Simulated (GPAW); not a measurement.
# Cu (Fm-3m) in GPAW: a series of runs

Aim: see how the results for Cu move with the level of theory and the settings. Levels: BP86, PBE, OLYP, PBEsol+D3, AM05. Tasks: band structure, equation of state.

All numbers are computed with GPAW 26.7.0; they aren't measurements. Logs are shortened: lines on timing, memory, paths and dates and some standing lists are left out, and cuts for length are marked. The log counts tension as positive stress, the text compression.

**1. Starting point**

The structure is cubic, space group Fm-3m (No. 225). The conventional cell has a = 3.615 Å, b = 3.615 Å, c = 3.615 Å, α = 90.00°, β = 90.00°, γ = 90.00°. Around Cu (site symmetry m-3m) lie 12 Cu at 2.56 Å.

**2. Band structure, BP86**

Contents of run.py:

```python
from ase.dft.bandgap import bandgap
from ase.io import read, write
from ase.units import GPa
from gpaw import GPAW, PW, setup_paths

setup_paths.insert(0, '.')

atoms = read('Cu.cif')

calc = GPAW(mode=PW(600),
            xc='GGA_X_B88+GGA_C_P86',
            kpts={'size': (13, 13, 13), 'gamma': True},
            occupations={'name': 'fermi-dirac', 'width': 0.05},
            nbands=14,
            convergence={'density': 1e-05, 'energy': 1e-05},
            maxiter=150,
            txt='gpaw.txt')
atoms.calc = calc
energy = atoms.get_potential_energy()
forces = atoms.get_forces()
stress = atoms.get_stress()
calc.write('gs.gpw')
write('result.traj', atoms)
print(f'Energy: {energy:.6f} eV')
print('Forces (eV/A):')
print(forces.round(4))
print('Stress (GPa):', (stress / GPa).round(3))
print('Fermi level:', round(calc.get_fermi_level(), 4), 'eV')
print(f'Gap: {bandgap(calc)[0]:.4f} eV, direct: {bandgap(calc, direct=True)[0]:.4f} eV')

path = atoms.cell.bandpath('GXWKGLUWLK,UX', npoints=80, eps=1e-4)
bs_calc = calc.fixed_density(kpts=path, symmetry='off', nbands=21,
                             convergence={'bands': 'CBM+6.0', 'eigenstates': 1e-6}, txt='bands.txt')
bs = bs_calc.band_structure()
bs.write('bs.json')
print(f'Gap on the path: {bandgap(bs_calc)[0]:.4f} eV')
```

Contents of Cu.cif:

```cif
data_Cu
_cell_length_a 2.55619101
_cell_length_b 2.55619101
_cell_length_c 2.55619101
_cell_angle_alpha 60.00000000
_cell_angle_beta 60.00000000
_cell_angle_gamma 60.00000000
_space_group_name_H-M_alt 'P1'
_space_group_name_Hall 'P 1'
_space_group_IT_number 1
loop_
_space_group_symop_operation_xyz
'x,y,z'
loop_
_atom_site_label
_atom_site_type_symbol
_atom_site_symmetry_multiplicity
_atom_site_Wyckoff_symbol
_atom_site_fract_x
_atom_site_fract_y
_atom_site_fract_z
_atom_site_occupancy
Cu1 Cu 1 a 0.0000000000 0.0000000000 0.0000000000 1
```

Potentials or basis: PAW data sets generated in the run's folder for this functional, pw.

The run is started by

```
> gpaw-setup -f GGA_X_B88+GGA_C_P86 Cu
> OMP_NUM_THREADS=1 python run.py
```

gpaw.txt:

```text
__  _  _
 | _ |_)|_||  |
 |__||  | ||/\| - 26.7.0

Input parameters:
  mode=PW(ecut=600.0),
  convergence={'density': 1e-05, 'energy': 1e-05},
  kpts=MonkhorstPack(size=(13, 13, 13), gamma=True),
  maxiter=150,
  nbands=14,
  occupations=Occupations(name='fermi-dirac', width=0.05),
  xc=XC(name='GGA_X_B88+GGA_C_P86')

Diagonalizing LCAO Hamiltonian
Converting LCAO to pw mode

       Cu

Atoms  # Å, Bohr magnetons
|   | symbol |        x |        y |        z |    initial magnetic moments |
|---|--------|----------|----------|----------|-----------------------------|
| 0 |     Cu | 0.000000 | 0.000000 | 0.000000 | ( 0.0000,  0.0000,  0.0000) |

Unit cell  # Å
| periodic |        x |        y |        z |  lengths |    angles |
|----------|----------|----------|----------|----------|-----------|
|      yes | 2.556191 | 0.000000 | 0.000000 | 2.556191 | 60.000000 |
|      yes | 1.278096 | 2.213726 | 0.000000 | 2.556191 | 60.000000 |
|      yes | 1.278096 | 0.737909 | 2.087121 | 2.556191 | 60.000000 |

Number of symmetries: 48
Symmetry operations  # r_c * U_cc + t_c -> r_c
|    | kind |            matrix            |
|----|------|------------------------------|
|  0 |  σ   |  1, 0, 0,  1, 0,-1,  1,-1, 0 |
|  1 |  C2  |  1, 0, 0,  1,-1, 0,  1, 0,-1 |
|  2 |  E   |  1, 0, 0,  0, 1, 0,  0, 0, 1 |
|  3 |  σ   |  1, 0, 0,  0, 0, 1,  0, 1, 0 |
|  4 |  C4  |  1, 0,-1,  1, 0, 0,  1,-1, 0 |
|  5 |  S6  |  1, 0,-1,  1,-1, 0,  1, 0, 0 |
|  6 |  σ   |  1, 0,-1,  0, 1,-1,  0, 0,-1 |
|  7 |  C3  |  1, 0,-1,  0, 0,-1,  0, 1,-1 |
|  8 |  S6  |  1,-1, 0,  1, 0, 0,  1, 0,-1 |
|  9 |  C4  |  1,-1, 0,  1, 0,-1,  1, 0, 0 |
| 10 |  C3  |  1,-1, 0,  0,-1, 1,  0,-1, 0 |
| 11 |  σ   |  1,-1, 0,  0,-1, 0,  0,-1, 1 |
| 12 |  σ   |  0, 1, 0,  1, 0, 0,  0, 0, 1 |
| 13 |  C4  |  0, 1, 0,  0, 1,-1, -1, 1, 0 |
| 14 |  C3  |  0, 1, 0,  0, 0, 1,  1, 0, 0 |
| 15 |  S6  |  0, 1, 0, -1, 1, 0,  0, 1,-1 |
| 16 |  C2  |  0, 1,-1,  1, 0,-1,  0, 0,-1 |
| 17 |  σ   |  0, 1,-1,  0, 1, 0, -1, 1, 0 |
| 18 |  S4  |  0, 1,-1,  0, 0,-1,  1, 0,-1 |
| 19 |  C4  |  0, 1,-1, -1, 1, 0,  0, 1, 0 |
| 20 |  C3  |  0, 0, 1,  1, 0, 0,  0, 1, 0 |
| 21 |  σ   |  0, 0, 1,  0, 1, 0,  1, 0, 0 |
| 22 |  S6  |  0, 0, 1,  0,-1, 1, -1, 0, 1 |
| 23 |  C4  |  0, 0, 1, -1, 0, 1,  0,-1, 1 |
| 24 |  S4  |  0, 0,-1,  1, 0,-1,  0, 1,-1 |
| 25 |  C3  |  0, 0,-1,  0, 1,-1,  1, 0,-1 |
| 26 |  C2  |  0, 0,-1,  0,-1, 0, -1, 0, 0 |
| 27 |  S6  |  0, 0,-1, -1, 0, 0,  0,-1, 0 |
| 28 |  S4  |  0,-1, 1,  1,-1, 0,  0,-1, 0 |
| 29 |  C4  |  0,-1, 1,  0, 0, 1, -1, 0, 1 |
| 30 |  C2  |  0,-1, 1,  0,-1, 0,  1,-1, 0 |
| 31 |  σ   |  0,-1, 1, -1, 0, 1,  0, 0, 1 |
| 32 |  C3  |  0,-1, 0,  1,-1, 0,  0,-1, 1 |
| 33 |  S6  |  0,-1, 0,  0, 0,-1, -1, 0, 0 |
| 34 |  S4  |  0,-1, 0,  0,-1, 1,  1,-1, 0 |
| 35 |  C2  |  0,-1, 0, -1, 0, 0,  0, 0,-1 |
| 36 |  C2  | -1, 1, 0,  0, 1, 0,  0, 1,-1 |
| 37 |  S6  | -1, 1, 0,  0, 1,-1,  0, 1, 0 |
| 38 |  S4  | -1, 1, 0, -1, 0, 1, -1, 0, 0 |
| 39 |  C3  | -1, 1, 0, -1, 0, 0, -1, 0, 1 |
| 40 |  S6  | -1, 0, 1,  0, 0, 1,  0,-1, 1 |
| 41 |  C2  | -1, 0, 1,  0,-1, 1,  0, 0, 1 |
| 42 |  C3  | -1, 0, 1, -1, 1, 0, -1, 0, 0 |
| 43 |  S4  | -1, 0, 1, -1, 0, 0, -1, 1, 0 |
| 44 |  C2  | -1, 0, 0,  0, 0,-1,  0,-1, 0 |
| 45 |  i   | -1, 0, 0,  0,-1, 0,  0, 0,-1 |
| 46 |  σ   | -1, 0, 0, -1, 1, 0, -1, 0, 1 |
| 47 |  C2  | -1, 0, 0, -1, 0, 1, -1, 1, 0 |

BZ-sampling:
  Number of BZ points: 2197
  Number of IBZ points: 84

  Monkhorst-Pack size: [13, 13, 13]
  Monkhorst-Pack shift: [0, 0, 0]

K-points  # in reciprocal-cell coordinates
|     |                                coordinates |     weight |
|-----|--------------------------------------------|------------|
|   0 | (  0.00000000,   0.00000000,   0.00000000) | 0.00045517 |
|   1 | (  0.07692308,   0.07692308,   0.00000000) | 0.00273100 |
|   2 | (  0.07692308,   0.07692308,   0.07692308) | 0.00364133 |
|   3 | (  0.15384615,   0.07692308,   0.07692308) | 0.00546199 |
|   4 | (  0.15384615,   0.15384615,   0.00000000) | 0.00273100 |
|   5 | (  0.15384615,   0.15384615,   0.07692308) | 0.01092399 |
|   6 | (  0.15384615,   0.15384615,   0.15384615) | 0.00364133 |
|   7 | (  0.23076923,   0.15384615,   0.07692308) | 0.01092399 |
|   8 | (  0.23076923,   0.15384615,   0.15384615) | 0.01092399 |
|   9 | (  0.23076923,   0.23076923,   0.00000000) | 0.00273100 |
| ... |                                            |            |
|  83 | (  0.46153846,   0.46153846,   0.46153846) | 0.00364133 |

Plane wave coefficients: 411
Cutoff: 600.0 eV

Spin-components: 1 (collinear spins)
Bands:           14
Projectors:      6
Spin-degeneracy: 2
Datatype:        complex128

Parallelization:
  kpt:    1
  domain: 1
  band:   1

Density:
  Valence electrons: 11.0
  Components: 1
  Grid points: [15 15 15]
  Charge: 0.0  # |e|

Potential:
  Grid points: [15 15 15]

species:
  Cu:
    name:    Copper
    Z:       29.0
    valence: 11
    core:    18
    charge:  0.0  # [|e|]
    compensation charges:
      type: gauss
      rc: 0.33  # [Å]
      lmax: 2
    cutoffs:
      filter: 2.06  # [Å]
      core: 2.43  # [Å]
    projectors
    | kind |    occ | energy [eV] | rcut [Å] |
    |------|--------|-------------|----------|
    |   4s |  1.000 |      -4.797 |    1.164 |
    |   4p |  0.000 |      -0.763 |    1.164 |
    |   3d | 10.000 |      -5.205 |    1.058 |
    |    s |        |      22.415 |    1.164 |
    |    p |        |      26.448 |    1.164 |
    |    d |        |      22.007 |    1.058 |

    Using partial waves for Cu as LCAO basis

Reference energy: -45035.431810  # eV

eigensolver:
  PPCG
  Converge bands: occupied
  niter=2

density mixing:
  MSR1-Mixer
  Pratt-step length: 0.05
  Maximum mixing coefficient: 0.75
  Old densities: 10
  SVD Regularization: 0.005
  Good broyden scale: 1.0
  Trust region scale: 1.0
  Backstep threshold: 4.0
  History deletion threshold: 6.0
  Fourier metric: weight=20.0, sigma=0.015

occupation numbers:
  Fermi-Dirac:
    width: 0.0500  # eV

poisson solver:
  ecut: 4800.0  # eV

xc functional:
  name: GGA_X_B88+GGA_C_P86 with 2 nearest neighbor stencil

convergence criteria:
- Maximum integral of absolute [dens]ity change: 1e-05 electrons / valence electron
- Maximum [total energy] change in last 3 cyles: 1e-05 eV / valence electron
- Maximum integral of absolute [eigenst]ate change: 4e-08 eV^2 / valence electron
maximum number of iterations: 150

SCF iterations
|iter     | |      energy | eigst |  dens |
|---------|-|-------------|-------|-------|
|iter:   1| |   -4.415603 | -0.50 |       |
|iter:   2| |   -4.076276 | -2.99 | -0.91 |
|iter:   3| |   -3.557206 | -1.96 | -1.02 |
|iter:   4| |   -3.547028 | -4.17 | -1.81 |
|iter:   5| |   -3.539905 | -3.69 | -1.98 |
|iter:   6| |   -3.539912 | -6.58 | -3.52 |
|iter:   7| |   -3.539911c| -6.25 | -3.59 |
|iter:   8| |   -3.539911c| -9.07c| -4.58 |
|iter:   9| |   -3.539911c| -8.62c| -5.25c|

Converged in 9 steps
Energy contributions relative to reference atoms: (reference = -45035.431810)

Energy contributions:
  Kinetic:         -10.707696
  Coulomb:           8.232913
  Zero:              0.040808
  External:          0.000000
  Xc:               -1.104611
  Entropy:          -0.002651
  Spinorbit:         0.000000
  ----------------------------
  Free energy:      -3.541236
  Extrapolated:     -3.539911

dipole moment: (-11.144900, -6.434511, -4.549886)  # |e|*Ang

Fermi level: 8.144
Eigenvalues  # (at kpt = [0.000, 0.000, 0.000])
| band index |      eig [eV] | occ [0-2] |
|------------|---------------|-----------|
|          0 |        -1.395 |     2.000 |
|          1 |         4.902 |     2.000 |
|          2 |         4.902 |     2.000 |
|          3 |         4.902 |     2.000 |
|          4 |         5.721 |     2.000 |
|          5 |         5.721 |     2.000 |
|          6 |        31.198 |     0.000 |
|          7 |        33.374 |     0.000 |
|          8 |        33.374 |     0.000 |
|          9 |        33.374 |     0.000 |
|         10 |        35.643 |     0.000 |
|         11 |        35.643 |     0.000 |
|         12 |        35.643 |     0.000 |
|         13 |        39.719 |     0.000 |

No gap
No difference between direct/indirect transitions

Forces  # eV/Ang
|       x |       y |       z |
|---------|---------|---------|
| 0.00000 | 0.00000 | 0.00000 |  # Cu   0

Stress tensor  # eV/Ang^3
|         x |         y |         z |
|-----------|-----------|-----------|
| -0.020465 |  0.000000 |  0.000000 |
|  0.000000 | -0.020465 |  0.000000 |
|  0.000000 |  0.000000 | -0.020465 |

# Writing to gs.gpw (mode='')
```

Run time: 15 s. Hardware: 1 thread of INTEL XEON PLATINUM 8581C at 2.10GHz (Emerald Rapids), shared host; peak memory 0.16 GiB.

Results:

| Item | Value |
| --- | --- |
| Free energy | -3.5412 eV |
| Pressure | 3.3 GPa |
| Band gap along the path | none (metal or under the smearing width) |

Levels at the corners of the path, in eV from the Fermi level:
| point | band 1 | band 2 | band 3 | band 4 | band 5 | band 6 | band 7 |
| --- | --- | --- | --- | --- | --- | --- | --- |
| Γ | -9.54 | -3.24 | -3.24 | -3.24 | -2.42 | -2.42 | 23.05 |
| X | -5.07 | -4.62 | -1.87 | -1.70 | -1.70 | 1.33 | 6.95 |
| W | -4.33 | -3.74 | -3.74 | -2.46 | -1.70 | 6.05 | 6.05 |
| K | -4.50 | -4.26 | -2.97 | -2.29 | -1.90 | 4.17 | 5.58 |
| Γ | -9.54 | -3.24 | -3.24 | -3.24 | -2.42 | -2.42 | 23.05 |
| L | -5.28 | -3.28 | -3.28 | -1.85 | -1.85 | -1.15 | 3.55 |
| U | -4.50 | -4.26 | -2.97 | -2.29 | -1.90 | 4.17 | 5.58 |
| W | -4.33 | -3.74 | -3.74 | -2.46 | -1.70 | 6.05 | 6.05 |
| L | -5.28 | -3.28 | -3.28 | -1.85 | -1.85 | -1.15 | 3.55 |
| K | -4.50 | -4.26 | -2.97 | -2.29 | -1.90 | 4.17 | 5.58 |
| U | -4.50 | -4.26 | -2.97 | -2.29 | -1.90 | 4.17 | 5.58 |
| X | -5.07 | -4.62 | -1.87 | -1.70 | -1.70 | 1.33 | 6.95 |

Caveat: with these Cu and Au data sets, volumes or pressures lay over 1.5 % or 2 GPa off other programs in two to four cells of ten.

**3. Band structure, PBE**

run.py, as its differences from that of step 2:

```diff
@@ -1,12 +1,16 @@
+from ase import Atoms
 from ase.dft.bandgap import bandgap
-from ase.io import read, write
-from ase.units import GPa
-from gpaw import GPAW, PW, setup_paths
+from ase.io import write
+from gpaw import GPAW
 
-setup_paths.insert(0, '.')
+atoms = Atoms(['Cu'],
+              cell=[[0.0, 1.8075, 1.8075],
+                    [1.8075, 0.0, 1.8075],
+                    [1.8075, 1.8075, 0.0]],
+              scaled_positions=[[0.0, 0.0, 0.0]],
+              pbc=True)
 
-atoms = read('Cu.cif')
-
-calc = GPAW(mode=PW(600),
-            xc='GGA_X_B88+GGA_C_P86',
+calc = GPAW(mode='fd',
+            h=0.16,
+            xc='PBE',
             kpts={'size': (13, 13, 13), 'gamma': True},
@@ -20,3 +24,2 @@
 forces = atoms.get_forces()
-stress = atoms.get_stress()
 calc.write('gs.gpw')
@@ -26,3 +29,2 @@
 print(forces.round(4))
-print('Stress (GPa):', (stress / GPa).round(3))
 print('Fermi level:', round(calc.get_fermi_level(), 4), 'eV')
```

Potentials or basis: GPAW PAW data sets (gpaw-data 1.2.1), fd.

The run is started by

```
> OMP_NUM_THREADS=1 python run.py
```

It took 53 s on 1 thread of INTEL XEON PLATINUM 8581C at 2.10GHz (Emerald Rapids), shared host; peak memory 0.35 GiB.

Results (log left out):

```
Free energy             : -3.8268 eV
Band gap along the path : none (metal or under the smearing width)
```

Levels at the corners of the path, in eV from the Fermi level:
| point | band 3 | band 4 | band 5 | band 6 | band 7 |
| --- | --- | --- | --- | --- | --- |
| Γ | -3.20 | -3.20 | -2.38 | -2.38 | 22.83 |
| X | -1.83 | -1.67 | -1.67 | 1.31 | 6.95 |
| W | -3.71 | -2.42 | -1.67 | 6.04 | 6.04 |
| K | -2.95 | -2.25 | -1.87 | 4.16 | 5.57 |
| Γ | -3.20 | -3.20 | -2.38 | -2.38 | 22.83 |
| L | -3.24 | -1.81 | -1.81 | -1.20 | 3.59 |
| U | -2.95 | -2.25 | -1.87 | 4.16 | 5.57 |
| W | -3.71 | -2.42 | -1.67 | 6.04 | 6.04 |
| L | -3.24 | -1.81 | -1.81 | -1.20 | 3.59 |
| K | -2.95 | -2.25 | -1.87 | 4.16 | 5.57 |
| U | -2.95 | -2.25 | -1.87 | 4.16 | 5.57 |
| X | -1.83 | -1.67 | -1.67 | 1.31 | 6.95 |

Caveat: the real-space grid adds noise to forces.

(Continued in part 2 of 3.)
